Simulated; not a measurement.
**Ti$_{2}$AlC (P6_3/mmc), an elastic constant from a strain scan**

Level of theory: DFT PBEsol, scalar-relativistic, plane waves, PAW. Cutoff 420 eV, Γ-centred 18×18×4 k-points, Gaussian smearing of 0.15 eV. No spin polarisation. Energies are free energies at this smearing, counted from the undisturbed cell; pressure is positive in compression.

Zero of the scan (relaxed at this level; it needn't be the usual structure):

```xyz
8
Lattice="3.0379 0.0000 0.0000 -1.5190 2.6309 0.0000 0.0000 0.0000 13.6365" Properties=species:S:1:pos:R:3 pbc="T T T"
Ti    0.0000    1.7539    1.1356
Ti    1.5190    0.8770    7.9539
Ti    1.5190    0.8770   12.5009
Ti    0.0000    1.7539    5.6826
Al    0.0000    1.7539   10.2274
Al    1.5190    0.8770    3.4091
C     0.0000    0.0000    0.0000
C     0.0000    0.0000    6.8183
```

The cell is strained by ε times the Voigt pattern (0, 0, 0, 1, 0, 0) (xx, yy, zz, yz, xz, xy; engineering shear) with fractional coordinates fixed. The cell holds 8 atoms in V0 = 108.99 Å³. The stress column is τ = (1/V0) dE/dε, got from the stress tensor σ (compression positive) at each point as −det(1 + εP) σ : P(1 + εP)⁻¹, with P the pattern as a tensor.

```csv
ε,ΔE (meV/atom),τ (GPa)
-0.0525,18.316,-8.214
-0.0450,13.453,-7.037
-0.0375,9.340,-5.862
-0.0300,5.976,-4.688
-0.0225,3.361,-3.515
-0.0150,1.493,-2.343
-0.0075,0.372,-1.171
0.0000,0.000,0.000
0.0075,0.372,1.171
0.0150,1.493,2.343
0.0225,3.361,3.515
0.0300,5.976,4.688
0.0375,9.340,5.862
0.0450,13.453,7.037
0.0525,18.316,8.214
0.0600,?,?
```

Q: Which combination of elastic constants does this scan measure, and how large is it?

A: For small ε, τ = τ0 + Kε with K = pᵀCp, which for this pattern is C44 in the Cartesian frame shown. The parabola through τ at ε = -0.0075, 0 and 0.0075 has slope K = 156 GPa at zero. The energies per cell, E = NΔE, of the same two points give K = 2[E(ε₊)/ε₊ − E(ε₋)/ε₋]/[(ε₊ − ε₋)V0] = 156 GPa, in agreement. These are clamped-ion values.

Q: Predict the withheld row at ε = 0.0600 from the harmonic law, and compare.

A: ΔE = V0(τ0 ε + Kε²/2)/N = 23.901 meV/atom and τ = 9.37 GPa. The calculation gives 23.929 meV/atom and 9.39 GPa, a miss of 0.1 % of the harmonic energy, so the harmonic law still holds here.

Forces appear on the atoms along this scan, and letting them relax would lower the energy and soften the response. In a metal these slopes depend on the k mesh and the smearing.

Cost: 9 runs of about 4.5 core-minutes in all, on AMD EPYC 9R45 (Zen 5) (shared hosts).